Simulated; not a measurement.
Input, command and steps of a relaxation.

```yaml
crystal:
  lattice:
    - [3.0073278106, 1.736281521, 2.4285233833]
    - [-3.0073278106, 1.736281521, 2.4285233833]
    - [0.0, -3.4725630419, 2.4285233833]
  atoms:
    - { symbol: Ni, position: [0.0, 0.25, 0.75] }
    - { symbol: Ni, position: [0.75, 0.0, 0.25] }
    - { symbol: Ni, position: [0.25, 0.75, 0.0] }
    - { symbol: Se, position: [0.26, 0.26, 0.26] }
    - { symbol: Se, position: [0.74, 0.74, 0.74] }
basis:
  ecutwfc: 500
kpoints:
  mp_grid: { grid: [12, 12, 12] }
hamiltonian:
  xc: r2scan
scf:
  occupations: { method: gaussian, width: 0.1 }
output:
  forces: true
  stress: true
  eigenvalues: true
relax:
  adjacent_minimum: "off"
  f_tol: 0.005
  max_steps: 80
  cell: { stress_tol: 0.05 }
```

```bash
dft run input.yaml --threads 1 --pin off --max-ram 2560MiB --backend cpu --events-out ev --progress --plain --runs-dir out
```

These are results of DFT r2SCAN, scalar-relativistic, plane waves, PAW, not measurements.

Of 6 frames 6 are shown, positions in Å and forces in eV/Å; the SCF threshold varies from step to step. Steps run on the plane waves of an earlier cell, with a Pulay correction in the pressure. The basis is chosen afresh for the last frame, the zero of the energies, and at times for earlier ones too; energy and pressure can step there, also at an unchanged geometry. Where two frames share a geometry here, they differ by under 2 meV/atom and 0.3 GPa. Spin polarisation was left out; whether the Ni atoms would carry moments isn't shown by this run.

```xyz
5
Lattice="3.0073 1.7363 2.4285 -3.0073 1.7363 2.4285 0.0000 -3.4726 2.4285" Properties=species:S:1:pos:R:3:forces:R:3 pbc="T T T" step=1 free_energy_over_end_meV_per_atom=7.68 pressure_GPa=-3.53
Ni   -0.7518   -2.1704    2.4285    0.1536   -0.2661    0.0000
Ni    2.2555    0.4341    2.4285    0.1536    0.2661    0.0000
Ni   -1.5037    1.7363    2.4285   -0.3073    0.0000    0.0000
Se    0.0000    0.0000    1.8942    0.0000    0.0000   -0.4459
Se    0.0000    0.0000    5.3913    0.0000    0.0000    0.4459
5
Lattice="2.9931 1.7281 2.4133 -2.9931 1.7281 2.4133 0.0000 -3.4561 2.4133" Properties=species:S:1:pos:R:3:forces:R:3 pbc="T T T" step=2 free_energy_over_end_meV_per_atom=1.64 pressure_GPa=-1.40
Ni   -0.7449   -2.1659    2.4133    0.0947   -0.1640    0.0000
Ni    2.2482    0.4378    2.4133    0.0947    0.1640    0.0000
Ni   -1.5032    1.7281    2.4133   -0.1894    0.0000    0.0000
Se    0.0000    0.0000    1.8751    0.0000    0.0000   -0.2509
Se    0.0000    0.0000    5.3648    0.0000    0.0000    0.2509
5
Lattice="2.9869 1.7245 2.4011 -2.9869 1.7245 2.4011 0.0000 -3.4490 2.4011" Properties=species:S:1:pos:R:3:forces:R:3 pbc="T T T" step=3 free_energy_over_end_meV_per_atom=-0.22 pressure_GPa=0.24
Ni   -0.7385   -2.1698    2.4011   -0.0049    0.0086    0.0000
Ni    2.2484    0.4453    2.4011   -0.0049   -0.0086    0.0000
Ni   -1.5098    1.7245    2.4011    0.0099    0.0000    0.0000
Se    0.0000    0.0000    1.8531    0.0000    0.0000    0.0164
Se    0.0000    0.0000    5.3501    0.0000    0.0000   -0.0164
5
Lattice="2.9890 1.7257 2.4011 -2.9890 1.7257 2.4011 0.0000 -3.4514 2.4011" Properties=species:S:1:pos:R:3:forces:R:3 pbc="T T T" step=4 free_energy_over_end_meV_per_atom=-0.23 pressure_GPa=0.01
Ni   -0.7390   -2.1714    2.4011   -0.0017    0.0029    0.0000
Ni    2.2500    0.4457    2.4011   -0.0017   -0.0029    0.0000
Ni   -1.5110    1.7257    2.4011    0.0033    0.0000    0.0000
Se    0.0000    0.0000    1.8547    0.0000    0.0000   -0.0054
Se    0.0000    0.0000    5.3487    0.0000    0.0000    0.0054
5
Lattice="2.9888 1.7256 2.4019 -2.9888 1.7256 2.4019 0.0000 -3.4512 2.4019" Properties=species:S:1:pos:R:3:forces:R:3 pbc="T T T" step=5 free_energy_over_end_meV_per_atom=-0.23 pressure_GPa=0.00
Ni   -0.7391   -2.1710    2.4019   -0.0007    0.0012    0.0000
Ni    2.2497    0.4454    2.4019   -0.0007   -0.0012    0.0000
Ni   -1.5106    1.7256    2.4019    0.0013    0.0000    0.0000
Se    0.0000    0.0000    1.8543    0.0000    0.0000   -0.0008
Se    0.0000    0.0000    5.3513    0.0000    0.0000    0.0008
5
Lattice="2.9888 1.7256 2.4019 -2.9888 1.7256 2.4019 0.0000 -3.4512 2.4019" Properties=species:S:1:pos:R:3:forces:R:3 pbc="T T T" step=6 free_energy_over_end_meV_per_atom=0.00 pressure_GPa=-0.02
Ni   -0.7391   -2.1710    2.4019   -0.0007    0.0011    0.0000
Ni    2.2497    0.4454    2.4019   -0.0007   -0.0011    0.0000
Ni   -1.5106    1.7256    2.4019    0.0013    0.0000    0.0000
Se    0.0000    0.0000    1.8543    0.0000    0.0000   -0.0008
Se    0.0000    0.0000    5.3513    0.0000    0.0000    0.0008
```

Time: 18 min on 1 thread of Arm Neoverse V1, with other jobs on the host, peak memory 0.95 GiB.